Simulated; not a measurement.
SnSb (Fm-3m): from strained cells to moduli

```
Sn Sb
1.0
     0.00000    3.01952    3.01952
     3.01952    0.00000    3.01952
     3.01952    3.01952    0.00000
Sn Sb
1 1
Direct
  0.00000 0.00000 0.00000
  0.50000 0.50000 0.50000
```

Conventional cell: a = 6.039 Å, b = 6.039 Å, c = 6.039 Å, α = 90.00°, β = 90.00°, γ = 90.00°. Sn (atom 1) is surrounded by 6 Sb at 3.02 Å. Around Sb (atom 2) lie 6 Sn at 3.02 Å.

Level of theory, where no other is named: LDA, all-electron LAPW, scalar-relativistic. k mesh 12×12×12, strains of ±0.005, Fermi-Dirac smearing of 0.050 eV, basis error target 1 meV/atom. The cell was relaxed by PAW under this functional, which moved its volume by -4 % from the database entry's.

The cell is cubic and carries a residual pressure of 0.02 GPa at this level. Each strain component that symmetry leaves independent is applied at ±0.005, the ions relax wherever a strain frees them, and the stress (tension positive, GPa) is read. Shears are engineering strains, γ = 2ε.

```csv
strain,size,σxx,σyy,σzz,σyz,σxz,σxy
xx,-0.005,-0.7315,-0.1525,-0.1525,0.0000,0.0000,0.0000
xx,+0.005,0.6691,0.0951,0.0951,0.0000,0.0000,0.0000
yz,-0.005,-0.0221,-0.0207,-0.0207,-0.0539,0.0000,0.0000
yz,+0.005,-0.0221,-0.0207,-0.0207,0.0539,0.0000,0.0000
```

A central difference gives one constant, for example C11 ≈ (0.6691 − (-0.7315))/(0.01) = 140.1 GPa; the program then imposes the crystal's symmetry on the whole matrix.

(1) What are the independent elastic constants?

(2) Do they meet the Born conditions?

(3) What moduli does a random aggregate of grains have?

(4) With the density of 7.252 g/cm³, how fast does sound travel, and what Debye temperature follows?

(5) How far do the constants move if PAW replaces LAPW in the same cell?

Answers

(1) C11 = 140.1, C12 = 24.8, C44 = 10.8 GPa.

(2) C11 − C12 = 115.3, C11 + 2C12 = 189.6 and C44 = 10.8 GPa must all be positive, so the crystal is elastically stable; that says nothing yet of its phonons.

(3) B = (C11 + 2C12)/3 = 63.2 GPa. G_V = (C11 − C12 + 3C44)/5 = 29.5 and G_R = 5(C11 − C12)C44/(4C44 + 3(C11 − C12)) = 16.0, so G_H = 22.8 GPa. Then E = 9BG/(3B + G) = 61.0 GPa, ν = (3B − 2G)/(6B + 2G) = 0.339 and B/G = 2.78, on the ductile side of Pugh's 1.75 (a rule of thumb).

(4) 

| direction | slow (m/s) | middle (m/s) | fast (m/s) |
| --- | --- | --- | --- |
| [100] | 1220 | 1220 | 4395 |
| [110] | 1220 | 2819 | 3585 |
| [111] | 2407 | 2407 | 3271 |

The mean of v⁻³ over directions and branches gives v_m = 1840 m/s and θ_D = (ħ/k_B) v_m (6π²n)^(1/3) = 181 K, n being atoms per volume. Young's modulus spans 31 to 133 GPa over directions, and the universal anisotropy index is 4.24.

(5) 

```json
{"constant": "C11", "LAPW (GPa)": "140.1", "PAW (GPa)": "140.0", "difference": "-0.1"}
{"constant": "C12", "LAPW (GPa)": "24.8", "PAW (GPa)": "24.8", "difference": "0.0"}
{"constant": "C44", "LAPW (GPa)": "10.8", "PAW (GPa)": "10.7", "difference": "-0.1"}
```

Keep in mind: responses of metals move with mesh and smearing; the softest shear constant rests on one k mesh, and a soft shear can herald a distortion on cooling; the frozen-core PAW files of the compared runs were fitted under PBE, their cores solved anew for this functional.

Of two timed runs behind this (LDA elastic-constant; inputs of 2 atoms), the shorter needed 44 s of wall time and the longer 3.6 min, on one thread of Arm Neoverse V2. Launch command: `dft run input.yaml --threads 1 --pin off --max-ram 2560MiB --backend cpu --events-out ev --progress --plain --runs-dir out`. The hosts were shared, so the times are rough. The program was a development build.
